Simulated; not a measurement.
H2O on a (001) slab of MoS2 (R3m (No. 160)), 3 planes, outer planes S (top) and S (bottom), 1 a cell of 34.4 Å², relaxed and still whole (its atoms last):

```xyz
15
Lattice="6.3059 0.0000 0.0000 -3.1529 5.4611 0.0000 0.0000 0.0000 21.8983" Properties=species:S:1:pos:R:3 pbc="T T T"
S     3.1529    1.8204    8.0000
S     1.5765    4.5509    8.0000
S     0.0000    1.8204    8.0000
S    -1.5765    4.5509    8.0000
Mo    1.5782    0.9081    9.5689
Mo   -0.0006    3.6436    9.5647
Mo    4.7278    0.9088    9.5686
Mo    3.1536    3.6414    9.5702
S     3.1530    1.8202   11.1382
S     1.5738    4.5494   11.1362
S    -0.0001    1.8244   11.1297
S    -1.5738    4.5493   11.1372
O     0.0977    0.0836   14.0442
H    -0.7880   -0.0792   14.4054
H    -0.0126    0.8866   13.5062
```

Level of theory: DFT PBE+D3(BJ), scalar-relativistic, plane waves, PAW. Settings: cutoff 420 eV, Γ-centred mesh 3×3×1 on the computed 15-atom cell, Gaussian smearing of 0.05 eV; no spin polarisation. A dipole correction removes the field between periodic images along c.

It binds with 0.17 eV a molecule against the clean slab and the free molecule (no zero-point or thermal terms); its shortest contact is H–S 2.56 Å. Take first-order desorption with no barrier to adsorption, no reaction on the face and an assumed prefactor of 10^13 s⁻¹.

Question: How long does a molecule stay at 573 K?

Answer: τ = ν⁻¹·exp(E/k_BT) with k_BT = 0.0494 eV: E/k_BT = 3.4, so τ ≈ 3×10^-12 s. At about one hit a site a second (10⁻⁶ mbar) the coverage is near τ × 1 s⁻¹, so a layer needs more than atmospheric pressure.

Question: Where does its peak lie in a desorption experiment heated at 2 K/s?

Answer: The peak obeys E/(k_B·T_p²) = (ν/β)·exp(−E/k_BT_p). Solving gives T_p ≈ 66 K (E/k_BT_p = 30.0). An error of 0.1 eV in E moves it by about 39 K, and larger molecules have larger prefactors, which lowers it.

Question: Is this physisorption or chemisorption?

Answer: The tightest contact, H–S 2.55 Å, is 1.88 times the sum of covalent radii, and deformation and lateral interaction add up to -0.02 eV; under 0.01 e cross the plane between them. This is physisorption.

Wall-clock times, where recorded: PBE+D3(BJ) single point (3 runs, 3 to 15 atoms), 1.2 to 5.4 s each on 4 threads; PBE+D3(BJ) cell relaxation (3 atoms), 31 s on one thread; PBE+D3(BJ) relaxation (5 runs, 3 to 15 atoms), 11 s to 4.2 min each on 1 to 4 threads. They ran on various Arm Neoverse and Intel Xeon processors (where recorded). Launch command of the longest: `dft run input.yaml --threads 4 --pin off --max-ram 10240MiB --backend cpu --events-out ev --progress --plain --runs-dir out`. Each time covers all that its run computed. Some hosts were shared with other jobs. The program was a development build.
